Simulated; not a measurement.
Crystal: MnSe.

```
Se Mn
1.0
     0.00000    2.73429    2.73429
     2.73429    0.00000    2.73429
     2.73429    2.73429    0.00000
Se Mn
1 1
Direct
  0.50000 0.50000 0.50000
  0.00000 0.00000 0.00000
```

The cell is a database's computed one.

Base run:

```yaml
Program: an electronic-structure code
Functional: HSE06
Potentials_or_basis: built-in PAW
Cutoff: 420 eV
Density_cutoff: 1680 eV
k_mesh: 6 × 6 × 6
Occupations: fermi-dirac, width 0.05 eV
Spin: collinear spin, ferromagnetic start
Starting_moments: "[0.0, 4.0] μB"
```

Its results: band gap on the k mesh 0.99 eV, indirect (least direct gap 2.99 eV); net moment 5.00 μB per cell; site moments Se +0.12; Mn +4.58 μB.

The run is repeated on the same cell with these changes: functional from HSE06 to PBE0. What comes out?

Band gap on the k mesh 1.68 eV, indirect (least direct gap 3.65 eV); net moment 5.00 μB per cell; site moments Se +0.12; Mn +4.59 μB.

Caveats: the magnetic or orbital state may not be the lowest; a cell with one magnetic atom can't hold antiferromagnetic order, which such compounds often take.

Not every run made on this cell is shown here.

Wall-clock times with 2 atoms in the input: PBE0 single point, 52 s; HSE06 band structure, 2.3 min. They ran on one NVIDIA H100 GPU, with 2 threads of AMD EPYC 7R13 (Zen 3). Each time covers all that its run computed. The hosts were shared with other jobs. The program was a development build.
